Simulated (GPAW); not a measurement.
Crystal: HfB2.

```
CELL_PARAMETERS angstrom
3.14000 0.00000 0.00000
-1.57000 2.71932 0.00000
0.00000 0.00000 3.48000
ATOMIC_POSITIONS crystal
Hf 0.00000 0.00000 0.00000
B 0.66667 0.33333 0.50000
B 0.33333 0.66667 0.50000
```

```yaml
Program: GPAW 26.7.0
Task: relaxation of cell and atoms
Functional: LDA
Potentials_or_basis: the program's PAW data sets (release 1.2.1) made for this functional
Cutoff: 800 eV
Basis: pw
k_mesh: 7 × 7 × 6
Occupations: fermi-dirac, width 0.05 eV
Spin: no spin polarisation
```

At the start: pressure -9.7 GPa; volume 9.90 Å³/atom.

Q: How do energy, volume and symmetry change on relaxing?

A: Over 7 steps the energy falls by 11.1 meV/atom and the volume is 9.54 Å³/atom (-3.7 %); space group P6/mmm (No. 191, to 0.05 Å).

Step by step:
```tsv
step	energy change (eV)	largest force (eV/Å)	pressure (GPa)	volume (Å³)
1	0.0000	0.0000	-9.71	29.71
2	-0.0135	0.0000	-7.62	29.46
3	-0.0329	0.0000	0.32	28.59
4	-0.0330	0.0000	0.01	28.62
5	-0.0331	0.0000	-0.16	28.63
6	-0.0332	0.0000	-0.22	28.64
7	-0.0332	0.0000	-0.10	28.62
```

Final structure:
```yaml
crystal:
  lattice:
    - [3.10541, 0.00000, 0.00000]
    - [-1.55271, 2.68937, 0.00000]
    - [0.00000, 0.00000, 3.42713]
  atoms:
    - { symbol: Hf, position: [0.00000, 0.00000, 0.00000] }
    - { symbol: B, position: [0.66667, 0.33333, 0.50000] }
    - { symbol: B, position: [0.33333, 0.66667, 0.50000] }
```

Caveat: the real-space grid changes only in steps as the cell moves.

Cost: the LDA cell relaxation behind this (3 atoms in its input) took 62 s of wall time on one thread of Intel Xeon 6975P-C (Granite Rapids). The host was shared with other jobs.
